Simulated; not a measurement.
Input and command of a calculation (plane waves; scalar-relativistic PAW potentials unless the input names others):

```yaml
crystal:
  lattice:
    - [3.9490126432, 0.0, 0.0]
    - [0.0, 3.9490126432, 0.0]
    - [0.0, 0.0, 3.9490126432]
  atoms:
    - { symbol: Ba, position: [0.5, 0.5, 0.5] }
    - { symbol: V, position: [0.0, 0.0, 0.0], spin: 0.54 }
    - { symbol: O, position: [0.5, 0.0, 0.0] }
    - { symbol: O, position: [0.0, 0.5, 0.0] }
    - { symbol: O, position: [0.0, 0.0, 0.5] }
basis:
  ecutwfc: 420
kpoints:
  mp_grid: { grid: [10, 10, 10] }
hamiltonian:
  xc: pbe
scf:
  occupations: { method: gaussian, width: 0.1 }
  max_iter: 3
output:
  forces: true
  eigenvalues: true
  stress: true
magnetization:
  spin_polarized: true
```

```bash
dft run input.yaml --threads 1 --pin off --max-ram 2560MiB --backend cpu --events-out ev --progress --plain --runs-dir out
```

Abridged log:
```
Pseudopotentials: kind: paw
Pseudopotential: Ba, paw, valence charge 10, recommended cutoff 420 eV (normal)
Pseudopotential: V, paw, valence charge 13, recommended cutoff 420 eV (normal)
Pseudopotential: O, paw, valence charge 6, recommended cutoff 420 eV (normal)
Functional definition: PBE
Crystal: 5 atoms, lattice volume = 61.584 Å³
Basis set: ecut = 420 eV, 1213 PW (Γ), exchange–correlation on 54×54×54 points (8 copies of the dense FFT grid, shifted against one another)
Bands: 26, of which v1, the nominal top of the filled ones, is band 21 counted from 1 (20 counted from 0)
Symmetry: 48 space group operations
Space group: Pm-3m (ITA 221), of the structure as read, at distance tolerance 3.9e-5 Å
Magnetic group: BNS 221.92 (UNI 1594), of the structure as read, at distance tolerance 3.9e-5 Å
k-points: 56 of 1000
Initial density: superposition of atomic densities (chi_scale 0.1, normalization cell, long waves kept (reshape's long-wave potential 0.00 eV rms))
Starting moments: Σ|m| = 0.54 μB on 1 of 5 sites
Initial wavefunctions: pseudopotential atomic-orbital guess
Functional: x = pbe(κ = 0.804, μ = 0.21951497), c = pbe(β = 0.06672455)
SCF iter   1: F=—  HF=-10571.255682 eV  |F-HF|=—  |Δ(HF+E_count)|=         —  Δρ=3.22e-2 (↑3.22e-2 ↓2.38e-2) dr2=2.27e0  dr2_m=3.39e-2  M=0.300 μB ∫|m|=0.321 μB  β_m=0.30  ethr=3.10e-3  ⟨swp⟩=6.0  Hψ=33311  notcnv=0
Mixer restart at iter 1: flushing history
spin=Collinear: Kerker preconditioning applied to the charge; magnetization (m = ρ↑ − ρ↓) channel mixes plain (no charge-response kernel on spin).
SCF iter   2: F=—  HF=-10570.554094 eV  |F-HF|=—  |Δ(HF+E_count)|=   7.02e-1  Δρ=2.04e-2 (↑2.04e-2 ↓1.68e-2) dr2=1.13e0  dr2_m=1.11e-2  M=0.322 μB ∫|m|=0.346 μB  β_m=0.56  ethr=3.10e-3  ⟨swp⟩=4.9  Hψ=21152  notcnv=0
SCF iter   3: F=—  HF=-10570.157253 eV  |F-HF|=—  |Δ(HF+E_count)|=   3.97e-1  Δρ=6.55e-3 (↑6.55e-3 ↓5.96e-3) dr2=1.37e-1  dr2_m=3.56e-4  M=0.357 μB ∫|m|=0.389 μB  β_m=0.78  ethr=2.75e-3  ⟨swp⟩=5.5  Hψ=22954  notcnv=0
```

Find the fault.

The fault is too few SCF iterations (scf.max_iter: not typed → 3, the first being the value of the sound run). Setting it back cures it. The log, from which this was withheld above, says: «Error: did not converge after 3 iterations: dr2 = 1.37e-1 (threshold 1.00e-7), under the density mixer `msr1`, which `scf.mixing.algorithm: auto` chose by the deck's other keys (type `scf.mixing.algorithm: msr1` to keep it); raise `scf.max_iter`, which need not help a stalled SCF, or adjust the mixing (`scf.mixing`) or, under a smearing, its width (`scf.occupations.width` …» The run stopped without converging. A reference run on usual settings, whose relaxation ended at this geometry, converged, and the end of its own relaxation has pressure -0.02 GPa, largest force 0.000 eV/Å, no gap on the mesh.

It took 11 s on 1 thread of Intel(R) Xeon(R) Platinum 8175M CPU @ 2.50GHz (Skylake/Cascade Lake), with other jobs on the host, peak memory 0.46 GiB.